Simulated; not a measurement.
# NiO, rocksalt type, relaxed, part 2 of 2

Wanted: the geometry at rest of NiO, rocksalt type (a structure type of another compound, with these elements put in), relaxing cell and atoms, and its electronic structure there.

DFT, r2SCAN, with U_eff = 5.15 eV on Ni d, collinear spin, plane waves, PAW. Relaxing cell and atoms.

**3. The log goes on**

The log, continued:

```text
SCF 3 converged in 6 iterations: F = -12825.727844 eV  dr2 = 3.94e-8
  Residual-converged pass: ⟨swp⟩=1.0  Hψ=3169  notcnv=0  max |occ|·‖R‖ = 7.1e-9 eV (tolerance 1.0e-8 eV)  dr2=3.94e-8  dr2_τ=1.68e-9  dr2_m=8.12e-8  dr2_onsite=2.07e-7  max |Δocc| = 0.0e0
relax step   3: F+E_penalty+E_count = -12825.72784444 eV  Δ(F+E_penalty+E_count) = -2.219e-3 eV  max|allowed force component| = 2.847e-8 eV/Å  Δτ_max = 0.0000 Å  P = +0.057 GPa  Ω = 37.148 Å³  energy of the carried Pulay correction = +1.167e-3 eV  (6 SCF iters, dr2 threshold 4.00e-7 eV, accepted)
Crystal: 4 atoms, lattice volume = 37.159 Å³
the translation (0.5, 0.5, 0.5) carries every atom to within crystal.symmetry.tolerance of an atom of its element with the starting moment reversed, but both spin channels are solved: the run starts from a saved state that isn't shown to keep it, or this solve from the single point that its walk made first
iter 1 solved again at ethr=1.70e-9 eV; its pass at ethr=3.10e-3 eV (dr2=8.15e-7 eV) is discarded
SCF iter   1: F=-12825.727829 eV  HF=-12825.727827 eV  |F-HF|=1.62e-6  |Δ(HF+E_count)|=         —  Δρ=3.05e-5 (↑3.05e-5 ↓3.05e-5)  dr2=7.95e-7  dr2_τ=5.34e-7  dr2_m=1.14e-7  M=0.000 μB ∫|m|=3.722 μB  β_m=0.30  ethr=1.70e-9  ⟨swp⟩=2.1  Hψ=12410  notcnv=0
preconditioner: auto → none  [insulator: Δε(μ)=3.646 eV  Ē_g=15.812 eV  σ=0.047 eV  W_gap=1.00  n_scr=16 (ndim 8)  ℏωp=34.5 eV  f_vac=0.000  D(μ)=0.00/eV (n_scr^D=0)  ε∞_Penn≈5.7]
SCF iter   2: F=-12825.727829 eV  HF=-12825.727829 eV  |F-HF|=3.61e-8  |Δ(HF+E_count)|=   1.99e-6  Δρ=1.94e-5 (↑1.94e-5 ↓1.94e-5)  dr2=2.14e-7  dr2_τ=9.50e-9  dr2_m=4.68e-8  M=0.000 μB ∫|m|=3.722 μB  β_m=0.30  ethr=1.66e-9  ⟨swp⟩=2.0  Hψ=4184  notcnv=0  κ⁻¹=1.0e0(r=1)
SCF iter   3: F=-12825.727829 eV  HF=-12825.727829 eV  |F-HF|=2.65e-8  |Δ(HF+E_count)|=   1.56e-9  Δρ=1.23e-5 (↑1.23e-5 ↓1.23e-5)  dr2=5.62e-8  dr2_τ=2.93e-9  dr2_m=3.01e-8  M=0.000 μB ∫|m|=3.722 μB  β_m=0.30  ethr=4.45e-10  ⟨swp⟩=2.1  Hψ=3176  notcnv=0  κ⁻¹=7.4e-2(r=2)
SCF iter   4: F=-12825.727829 eV  HF=-12825.727829 eV  |F-HF|=1.12e-8  |Δ(HF+E_count)|=   2.64e-8  Δρ=6.64e-6 (↑6.64e-6 ↓6.64e-6)  dr2=7.26e-9  dr2_τ=4.73e-10  dr2_m=1.06e-8  M=0.000 μB ∫|m|=3.722 μB  β_m=0.30  ethr=1.69e-11  ⟨swp⟩=6.4  Hψ=17072  notcnv=0  κ⁻¹=9.9e-3(r=3)
SCF iter   5: F=-12825.727829 eV  HF=-12825.727829 eV  |F-HF|=4.37e-9  |Δ(HF+E_count)|=   1.17e-8  Δρ=3.51e-6 (↑3.50e-6 ↓3.51e-6)  dr2=1.00e-9  dr2_τ=9.21e-11  dr2_m=3.03e-9  M=0.000 μB ∫|m|=3.722 μB  ethr=1.51e-11  ⟨swp⟩=7.0  Hψ=15028  notcnv=0
SCF 4 converged in 5 iterations: F = -12825.727829 eV  dr2 = 1.00e-9
relax step   4: F+E_penalty+E_count = -12825.72782941 eV  Δ(F+E_penalty+E_count) = +1.503e-5 eV  max|allowed force component| = 9.015e-9 eV/Å  Δτ_max = 0.0000 Å  P = -0.000 GPa  Ω = 37.159 Å³  energy of the carried Pulay correction = +1.150e-3 eV  (5 SCF iters, dr2 threshold 8.13e-9 eV, accepted)
Initial wavefunctions: pseudopotential atomic-orbital guess (no wavefunctions were taken with the density)
the translation (0.5, 0.5, 0.5) carries every atom to within crystal.symmetry.tolerance of an atom of its element with the starting moment reversed, but both spin channels are solved: the run starts from a saved state that isn't shown to keep it, or this solve from the single point that its walk made first
iter 1 solved again at ethr=1.08e-8 eV; its pass at ethr=3.10e-3 eV (dr2=5.19e-6 eV) is discarded
SCF iter   1: F=-12825.726634 eV  HF=-12825.726634 eV  |F-HF|=8.72e-9  |Δ(HF+E_count)|=         —  Δρ=4.61e-5 (↑4.61e-5 ↓4.61e-5)  dr2=5.73e-7  dr2_τ=2.71e-7  dr2_m=4.21e-8  M=0.000 μB ∫|m|=3.722 μB  β_m=0.30  ethr=1.08e-8  ⟨swp⟩=4.2  Hψ=20928  notcnv=0
SCF iter   2: F=-12825.726633 eV  HF=-12825.726633 eV  |F-HF|=1.83e-7  |Δ(HF+E_count)|=   6.96e-7  Δρ=3.72e-5 (↑3.72e-5 ↓3.72e-5)  dr2=5.48e-7  dr2_τ=4.29e-8  dr2_m=1.93e-8  M=0.000 μB ∫|m|=3.722 μB  β_m=0.30  ethr=1.19e-9  ⟨swp⟩=2.3  Hψ=4958  notcnv=0  κ⁻¹=1.0e0(r=1)
SCF iter   3: F=-12825.726633 eV  HF=-12825.726633 eV  |F-HF|=1.14e-7  |Δ(HF+E_count)|=   1.05e-7  Δρ=2.54e-5 (↑2.54e-5 ↓2.54e-5)  dr2=2.56e-7  dr2_τ=2.06e-8  dr2_m=9.60e-9  M=0.000 μB ∫|m|=3.722 μB  β_m=0.30  ethr=1.14e-9  ⟨swp⟩=1.0  Hψ=2816  notcnv=0  κ⁻¹=3.0e-1(r=2)
SCF iter   4: F=-12825.726633 eV  HF=-12825.726633 eV  |F-HF|=5.39e-9  |Δ(HF+E_count)|=   1.40e-7  Δρ=2.25e-6 (↑2.25e-6 ↓2.25e-6)  dr2=3.54e-9  dr2_τ=7.44e-11  dr2_m=6.47e-10  M=0.000 μB ∫|m|=3.722 μB  β_m=0.30  ethr=5.33e-10  ⟨swp⟩=2.1  Hψ=4540  notcnv=0  κ⁻¹=4.7e-3(r=3)
SCF iter   5: F=-12825.726633 eV  HF=-12825.726633 eV  |F-HF|=6.77e-10  |Δ(HF+E_count)|=   3.53e-9  Δρ=1.50e-6 (↑1.50e-6 ↓1.49e-6)  dr2=6.92e-10  dr2_τ=3.14e-11  dr2_m=3.18e-10  M=0.000 μB ∫|m|=3.722 μB  β_m=0.30  ethr=7.37e-12  ⟨swp⟩=2.0  Hψ=4844  notcnv=0  κ⁻¹=5.4e-4(r=4)
SCF iter   6: F=-12825.726633 eV  HF=-12825.726633 eV  |F-HF|=2.15e-10  |Δ(HF+E_count)|=  7.44e-10  Δρ=8.89e-7 (↑8.87e-7 ↓8.89e-7)  dr2=1.77e-10  dr2_τ=7.58e-12  dr2_m=1.44e-10  M=0.000 μB ∫|m|=3.722 μB  β_m=0.30  ethr=1.44e-12  ⟨swp⟩=2.9  Hψ=4921  notcnv=0  κ⁻¹=2.3e-4(r=5)
SCF iter   7: F=-12825.726633 eV  HF=-12825.726633 eV  |F-HF|=6.73e-11  |Δ(HF+E_count)|=  4.06e-10  Δρ=4.56e-7 (↑4.55e-7 ↓4.56e-7)  dr2=4.21e-11  dr2_τ=1.21e-12  dr2_m=3.62e-11  M=0.000 μB ∫|m|=3.722 μB  β_m=0.30  ethr=1.00e-12  ⟨swp⟩=2.0  Hψ=4617  notcnv=0  κ⁻¹=2.3e-5(r=6)
SCF iter   8: F=-12825.726633 eV  HF=-12825.726633 eV  |F-HF|=4.91e-11  |Δ(HF+E_count)|=  9.46e-11  Δρ=3.21e-7 (↑3.21e-7 ↓3.21e-7)  dr2=1.55e-11  dr2_τ=9.79e-13  dr2_m=1.64e-11  M=0.000 μB ∫|m|=3.722 μB  β_m=0.30  ethr=1.00e-12  ⟨swp⟩=5.8  Hψ=12268  notcnv=0  κ⁻¹=1.8e-5(r=7)
SCF iter   9: F=-12825.726633 eV  HF=-12825.726633 eV  |F-HF|=1.82e-12  |Δ(HF+E_count)|=  1.07e-10  Δρ=1.01e-7 (↑1.01e-7 ↓1.01e-7)  dr2=1.42e-12  dr2_τ=8.40e-14  dr2_m=1.85e-12  M=0.000 μB ∫|m|=3.722 μB  ethr=1.00e-12  ⟨swp⟩=6.0  Hψ=12224  notcnv=0
SCF 5 converged in 9 iterations: F = -12825.726633 eV  dr2 = 1.42e-12
relax step   5: F+E_penalty+E_count = -12825.72663344 eV  Δ(F+E_penalty+E_count) = +1.196e-3 eV  max|allowed force component| = 1.626e-8 eV/Å  Δτ_max = 0.0000 Å  P = -0.005 GPa  Ω = 37.159 Å³  stress off target by 5.11e-3 GPa  SCF on the basis re-selected at this cell (its energy is not comparable with the rows above)  (9 SCF iters)
basis re-selected at this cell: Δ(F+E_penalty+E_count) = +1.196e-3 eV, ΔP = -0.005 GPa vs the last step (what re-selecting the basis moved, of the pressure what is left beyond the Pulay correction that the steps carried, after the strain that the cell walked since its last selection, with what the two solves' SCF thresholds leave and, on support functions, any second-order correction that the steps lacked; it is no measure of the basis error at this ecutwfc). This SCF's stress stands 5.11e-3 GPa from its target on what of the cell is left free (relax.cell.stress_tol is 5.00e-2 GPa) and its largest allowed force component is 1.63e-8 eV/Å (relax.f_tol is 1.00e-2 eV/Å): within both
SCF converged after 9 iterations
Stability not checked: this state was not tested for a lower state beside it, because the mixer in use, unlike msr1, does not test its closes by its own steps (another_mixer; see scf.mixing.algorithm and scf.lower_state_search)
Magnetization: 0.0000 μB (24.0000 up, 24.0000 down)
Absolute magnetization: 3.7178 μB (∫|ρ↑−ρ↓|, with the PAW one-centre terms)
Spin contamination: 1.9555 ħ² per cell (⟨S²⟩ above its minimum at these occupations)
Per-site moments (μB) at R_I (Å): [(1.7291407064820457, 0.8671439037521619), (-1.729140705587956, 0.8671439030262823), (-2.1388392782182603e-10, 0.8671439030262839), (-2.1388385606681122e-10, 0.8671439030262823)]
Free energy (F): -12825.726633 eV
Harris-Foulkes:  -12825.726633 eV  (|F-HF|=1.82e-12)
Internal energy: -12825.726633 eV  (E = F + TS)
E sigma→0 (E₀):  -12825.726633 eV
Fermi energy:    14.142557 eV
--- Per-component energies (eV) ---
  E_band       = -786.366924
  E_kinetic    = 900.143673
  E_local      = -8056.470305  (includes V_loc(G=0)·N_el)
  E_nonlocal   = 1389.612202
  E_hartree    = 3312.617697
  E_xc         = -299.786092
  E_vxc        = -436.073018  (∫ρ·V_xc dr)
  E_hubbard    = 1.175198  (on-site DFT+U / exact-exchange correction)
  E_vhub       = -40.015587  (the Hubbard potential's part of the band-sum identity)
  E_paw        = -3613.123608  (= ΣΔE_a)
  E_vpaw       = -1197.635294  (= ΣTr[D̂ρ^β])
  E_aug_tail   = 0.002302  (compensation charges beyond the density's cutoff)
  E_vtau       = 28.833696  (kinetic-family band-sum trace: ∫τ·v_τ [+ j·A + Jᵃ·Aᵃ] dr)
  E_ewald      = -6459.233681
  E_core_change = -0.664019  (= ΣΔE_core)
  E_smearing   = -0.000000  (= −TS)
  E_closure    = 0.000000  (closes the sum)
  Σ components = -12825.726633   (vs F -12825.726633, Δ=0.00e0)
--- Forces (eV/Å), atoms counted from 1 ---
  atom   1  Ni    -0.00000000    -0.00000000     0.00000000
  atom   2  Ni     0.00000000    -0.00000000     0.00000000
  atom   3  O      0.00000002     0.00000002     0.00000002
  atom   4  O     -0.00000002    -0.00000002    -0.00000002
  max |Σ_I F_I| component: 3.31e-24 eV/Å
--- Stress (GPa, compression-positive) ---
       -0.004947      -0.000084      -0.000084
       -0.000084      -0.004947      -0.000084
       -0.000084      -0.000084      -0.004947
  P = ⅓ Tr σ = -0.0049 GPa (-0.049 kbar)
--- Band table (eV; the first three rows and the last of 88) ---
  k-point 0 ↑: bands = ["-95.4631", "-92.1682", "-54.3508", "-54.3413", "-54.3413", "-51.2164", "-51.2034", "-51.2034", "-6.8781", "-5.5109", "5.1944", "6.0405", "6.0405", "7.9208", "7.9208", "8.1454", "8.9034", "8.9034", "10.2528", "11.4125", "11.4125", "11.4262", "11.6442", "11.6442", "15.9649", "17.6164", "17.6164", "20.0574", "24.8543", "28.5067", "28.5067", "32.3206"]
  k-point 1 ↑: bands = ["-95.4627", "-92.1678", "-54.3504", "-54.3449", "-54.3422", "-51.2159", "-51.2078", "-51.2046", "-6.6739", "-5.4925", "5.5114", "6.0817", "6.0904", "7.7110", "7.9078", "8.1655", "8.6014", "8.9883", "10.1885", "10.3000", "11.0940", "11.1662", "11.8009", "11.8180", "16.9669", "17.5918", "17.6649", "21.2600", "24.5022", "27.0967", "29.0392", "29.5299"]
  k-point 2 ↑: bands = ["-95.4620", "-92.1669", "-54.3528", "-54.3493", "-54.3442", "-51.2175", "-51.2147", "-51.2070", "-6.1780", "-5.4414", "5.8018", "6.1562", "6.6663", "6.9598", "7.7795", "8.0075", "8.1764", "9.1308", "9.6325", "10.0988", "10.6382", "10.6457", "11.5138", "11.8600", "17.1811", "17.5597", "19.7618", "23.1932", "23.7756", "25.4823", "26.9584", "28.8159"]
  k-point 43 ↓: bands = ["-95.4625", "-92.1676", "-54.3504", "-54.3449", "-54.3422", "-51.2160", "-51.2078", "-51.2046", "-6.1755", "-6.0712", "5.8336", "6.1544", "6.8666", "7.5381", "7.7491", "7.9542", "8.2506", "8.7886", "9.7028", "10.3211", "10.9379", "11.1311", "11.6868", "12.0607", "16.9731", "17.5572", "19.7466", "19.8509", "26.5102", "26.9661", "28.1076", "28.8072"]
Occupation matrices written to <dir>
--- Relaxed structure (4 steps of the walk, 4 accepted, 1 SCFs on fresh bases) ---
  F+E_penalty+E_count = -12825.72663344 eV   max|allowed force component| = 1.626e-8 eV/Å   (the final SCF, on the basis selected at the relaxed cell)
  cell:  # Å, volume = 37.1587 Å³
    - [4.2021546458508965, 2.0988990203356366, 2.0988990203356366]
    - [2.0988990203356366, 4.2021546458508965, 2.0988990203356366]
    - [2.0988990203356366, 2.0988990203356366, 4.2021546458508965]
  atoms:
    - { symbol: Ni, position: [-1.8328852678555734e-26, 6.1096180450772576e-27, -1.83288549356879e-26] }
    - { symbol: Ni, position: [0.49999999999999994, 0.49999999999999994, 0.4999999999999999] }
    - { symbol: O, position: [0.24999999989514646, 0.24999999989514646, 0.24999999989514626] }
    - { symbol: O, position: [0.7500000001048539, 0.7500000001048539, 0.7500000001048539] }
--- Löwdin populations: 4 sites ---
  site symbol       q [e]    m [muB]
     0     Ni     16.7383     1.7263
     1     Ni     16.7383    -1.7263
     2      O      7.1436    -0.0000
     3      O      7.1436    -0.0000
  spilling = 0.004922 (of n_electrons = 48.000000)
--- Bader charges: 4 sites ---
  site symbol  charge [e]  shift [e]    m [muB]
     0     Ni      1.3361     0.0043     1.7535
     1     Ni      1.3361     0.0043    -1.7535
     2      O     -1.3361     0.0043     0.0000
     3      O     -1.3361     0.0043     0.0000
  estimated error of the sums over rays = 3.7e-4 e
```

Wall time 66 s (2 threads of Arm Neoverse V1, shared host); peak memory 0.78 GiB.

Step by step:

```tsv
step	energy from step 1 (eV/cell)	largest force component (eV/Å)	pressure (GPa)	volume (Å³)
1	0.0000	0.0000	-3.76	37.87
2	-0.0075	0.0000	-1.71	37.47
3	-0.0097	0.0000	0.06	37.15
4	-0.0097	0.0000	0.00	37.16
5	-0.0085	0.0000	0.00	37.16
```

Step 1 is the start. Step 5 repeats the geometry before on a plane-wave basis chosen anew for that cell, so the energy can jump there without any move; the table keeps such jumps.

| input's cell | before | after | change |
| --- | --- | --- | --- |
| a (Å) | 5.182 | 5.145 | -0.7 % |
| b (Å) | 5.182 | 5.145 | -0.7 % |
| c (Å) | 5.182 | 5.145 | -0.7 % |
| α (°) | 33.56 | 33.61 | +0.05° |
| β (°) | 33.56 | 33.61 | +0.05° |
| γ (°) | 33.56 | 33.61 | +0.05° |
| volume (Å³/atom) | 9.47 | 9.29 | -1.9 % |

**4. Density of states**

States per cell by energy window, from dos.tsv and pdos.tsv (tetrahedra; eV from the Fermi level):

```tsv
from	to	total	up	down	Ni d	O p
-9.0	-8.0	2.46	1.23	1.23	1.51	0.77
-8.0	-7.0	4.50	2.25	2.25	3.09	1.23
-7.0	-6.0	4.35	2.18	2.18	3.30	0.94
-6.0	-5.0	4.52	2.26	2.26	3.98	0.47
-5.0	-4.0	3.62	1.81	1.81	1.97	1.44
-4.0	-3.0	4.42	2.21	2.21	1.60	2.59
-3.0	-2.0	4.08	2.04	2.04	0.90	3.07
-2.0	-1.0	0.05	0.03	0.03	0.01	0.04
-1.0	0.0	0.00	0.00	0.00	0.00	0.00
0.0	1.0	0.00	0.00	0.00	0.00	0.00
1.0	2.0	0.00	0.00	0.00	0.00	0.00
2.0	3.0	0.33	0.17	0.17	0.22	0.02
3.0	4.0	3.77	1.88	1.88	3.12	0.40
4.0	5.0	0.19	0.09	0.09	0.04	0.04
5.0	6.0	0.36	0.18	0.18	0.02	0.08
```

On the mesh the valence top lies at -1.82 eV and the conduction bottom at 1.82 eV on this scale.

**5. Charges and moments**

Gathered by element (positive charge: electrons given up): Löwdin charges also hold the electrons that the projection spills.

```tsv
element	atoms	Bader charge (e)	Bader volume (Å³)	Löwdin charge (e)	Bader moment, size (μB)
Ni	2	+1.34	8.4	+1.26	1.75
O	2	-1.34	10.2	-1.14	0.00
```

Löwdin charges rest on a small set of atomic orbitals that misses 0.5 % of the electrons, so they need not add up to the cell's charge and can differ from Bader's even in sign.

Occupation eigenvalues of the Hubbard shells:

```tsv
atom	shell	spin	eigenvalues
Ni1	d	up	1.00 1.00 1.00 1.00 1.00
Ni1	d	down	0.12 0.12 1.00 1.00 1.00
Ni2	d	up	0.12 0.12 1.00 1.00 1.00
Ni2	d	down	1.00 1.00 1.00 1.00 1.00
```

The main site moments: Ni1 up, Ni2 down.

**6. Real-space fields**

Maps in the plane spanned by b and c at height 0.000 along a (axes of the input's cell), one cell: b runs left to right (16 points from zero), c bottom to top (16 points), 34° apart. Near the nuclei they are pseudo-fields.

Valence density. Ten steps from '0' (0.09 e/Å³) to '9' (61.00 e/Å³), finer at the low end (step k begins (100^(k/10) - 1)/99 of the way up):
```
8962000000000014
3674100100000001
0244200111000000
0012210112100000
0000100012210000
0000000001221000
0011100000122100
0001110000011100
0001221000001110
0000122100000000
0000012210001000
0000001211012210
0000000111002442
3100000001001476
8410000000000269
9830000000000038
```

Spin density. Values in e/Å³, 16 rows by 16 columns:
```
 2.51  5.14  2.16  0.28  0.02  0.00  0.00  0.01  0.01  0.00  0.00  0.00  0.00  0.00  0.00 -0.01
 0.17  2.16  1.74  0.98  0.16  0.01 -0.01  0.00  0.01  0.01  0.00  0.00  0.00  0.00  0.00  0.00
 0.01  0.28  0.98  0.36  0.28  0.06 -0.01 -0.01  0.01  0.01  0.01  0.00  0.00  0.00  0.00  0.00
 0.00  0.02  0.16  0.28  0.09  0.06  0.01 -0.01  0.00  0.01  0.01  0.01  0.00  0.00  0.00  0.00
 0.00  0.00  0.01  0.06  0.06  0.02  0.01 -0.01 -0.01  0.01  0.02  0.01  0.01  0.00  0.00  0.00
 0.00  0.00 -0.01 -0.01  0.01  0.01  0.00  0.00 -0.01  0.00  0.02  0.02  0.01  0.01  0.00  0.00
 0.00  0.01  0.00 -0.01 -0.01 -0.01  0.00  0.00 -0.01 -0.01  0.00  0.01  0.01  0.01  0.01  0.00
 0.00  0.01  0.01  0.01  0.00 -0.01 -0.01 -0.01  0.00 -0.01 -0.01 -0.01  0.00  0.01  0.01  0.01
 0.00  0.00  0.01  0.01  0.01  0.01  0.00 -0.01 -0.01  0.00  0.00 -0.01 -0.01 -0.01  0.00  0.01
 0.00  0.00  0.00  0.01  0.01  0.02  0.02  0.00 -0.01  0.00  0.00  0.01  0.01 -0.01 -0.01  0.00
 0.00  0.00  0.00  0.00  0.01  0.01  0.02  0.01 -0.01 -0.01  0.01  0.02  0.06  0.06  0.01  0.00
 0.00  0.00  0.00  0.00  0.00  0.01  0.01  0.01  0.00 -0.01  0.01  0.06  0.09  0.28  0.16  0.02
 0.01  0.00  0.00  0.00  0.00  0.00  0.01  0.01  0.01 -0.01 -0.01  0.06  0.28  0.36  0.98  0.28
 0.17  0.00  0.00  0.00  0.00  0.00  0.00  0.01  0.01  0.00 -0.01  0.01  0.16  0.98  1.74  2.16
 2.51 -0.01  0.00  0.00  0.00  0.00  0.00  0.00  0.01  0.01  0.00  0.00  0.02  0.28  2.16  5.14
 7.28  2.51  0.17  0.01  0.00  0.00  0.00  0.00  0.00  0.00  0.00  0.00  0.00  0.01  0.17  2.51
```

Atoms within 0.2 Å of the plane, in fractions of b and c: Ni at (0.00, 1.00).

**7. Outcome**

This closing draws on all 2 parts.

```
                            quantity                                                                      value
                               moves                                                                          3
                       energy gained                                                               2.4 meV/atom
                        largest move                                                                     0.00 Å
space group (0.01 Å), before / after                                                              Fm-3m / Fm-3m
                                cell  a = 5.145 Å, b = 5.145 Å, c = 5.145 Å, α = 33.61°, β = 33.61°, γ = 33.61°
                              volume                                                      9.29 Å³/atom (-1.9 %)
                 pressure at the end                                                                   0.00 GPa
                          gap (mesh)                                                          3.65 eV, indirect
                    least direct gap                                                                    4.32 eV
                       Bader charges                                                        Ni +1.34, O -1.34 e
                          net moment                                                           0.00 μB per cell
                      largest moment                                                1.75 μB on Ni (Bader basin)
```

**Reading.** The volume shrank by 1.9 %, and the atoms end where they began within the cell; the energy fell by 2.4 meV per atom. With 12 symmetry operations imposed, the end may be a saddle point towards distortions that break them. There is a gap of 3.65 eV, with the least direct gap at 4.32 eV. The moments, up to 1.75 μB on Ni, are compensated: the net moment is 0.00 μB per cell against 3.72 μB of absolute spin density. Ni loses most charge (+1.34 e on average) and O gains most (-1.34 e).

Against the measured lattice constant a of NiO, 4.1801 Å (300 K; ceramic; “Structural, optical and electronic properties of Ni1−xCoxO in the complete composition range”, 2020, pmc:9058517), the calculated 4.204 Å is off by +0.6 %. 2 values of this kind are on record in papers (4.176 to 4.1801 Å); this one was drawn at random among those near their median, those with a stated uncertainty first. The calculation has no thermal expansion or zero-point motion, which count for tenths of a per cent.

Limits of this run: one start, so the state may not be the lowest; gaps of Fe, Co and Ni magnets can come out low on these datasets.
